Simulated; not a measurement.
Runs of the program on Ta2Se. It takes space group P4/nmm (No. 129, tetragonal). Conventional cell: a = 3.375 Å, b = 3.375 Å, c = 9.832 Å, α = 90.00°, β = 90.00°, γ = 90.00°. Ta (site symmetry 4mm) has 9 Ta at 2.83 to 3.17 Å and 1 Se at 2.84 Å as nearest neighbours. Ta (site symmetry 4mm) is surrounded by 4 Se at 2.67 Å and 4 Ta at 2.90 Å. Se (site symmetry 4mm) is surrounded by 5 Ta at 2.67 to 2.84 Å.

```csv
task,level,U,cell,points for each segment of the path,hubbard projectors,double counting,gap on the mesh (eV),pressure (GPa),largest force (eV/Å)
band structure,PBEsol+U,Ta d U = 8 eV,as given,14,ortho-atomic (the default),fll (the default),none,12.3,(a)
band structure,PBEsol+U,Ta d U = 1 eV,as given,14,ortho-atomic (the default),fll (the default),none,-2.2,0.13
band structure,PBEsol+U,Ta d U = 5 eV,as given,14,ortho-atomic (the default),fll (the default),none,1.7,(b)
band structure,PBEsol+U,Ta d U = 2 eV,as given,14,ortho-atomic (the default),fll (the default),none,-1.5,0.09
relaxation of cell and atoms,PBEsol+D3(BJ),-,relaxed,-,-,-,none,0.0,-
band structure,PBEsol,-,as given,14,-,-,none,-2.9,0.17
band structure,PBEsol+U,Ta d U = 3 eV,as given,14,ortho-atomic (the default),fll (the default),none,-0.7,0.11
band structure,PBEsol+U,Ta d U = 4 eV,as given,14,ortho-atomic (the default),fll (the default),none,0.3,0.27
```

Alike in all rows: potentials or basis built-in PAW; no spin polarisation; k mesh 8 × 8 × 3; cutoff (eV) 420; smearing fermi-dirac 0.05 eV.

Question: Estimate the missing entries.

Answer: (a) 1.87; (b) 0.54.

Caveats: the PAW data sets come from PBE, with cores solved anew for the run's functional, which leaves a small shift of forces and pressure; spin-orbit coupling is left out, which moves the levels of the heavy elements (some runs); U without spin polarisation on a metal has little footing (some runs); forces of over 1 eV/Å show positions far from the minimum, so gaps and moduli don't describe the material at rest (some runs); the plane-wave basis is chosen anew once the cell has moved, so the energies of steps on either side of that aren't comparable (some runs); pairwise dispersion overbinds metals, which lowers pressure and volume (some runs).

A k mesh can miss the band edges, and the runs leave out spin-orbit coupling on Se, Ta.

A gap of «none» marks a metal or a gap under the smearing width.

Wall times with 6 atoms in the input: PBEsol band structure, 42 s; PBEsol+U band structure (6 runs), 45 to 57 s each; PBEsol+D3(BJ) cell relaxation, 96 s. They ran on 2 threads of Intel Xeon at 2.5 GHz (Skylake/Cascade Lake). Launch command: `dft run input.yaml --threads 2 --pin off --max-ram 5632MiB --backend cpu --events-out ev --progress --plain --runs-dir out`. This isn't a like-for-like benchmark. The hosts were shared, and the program was a development build.
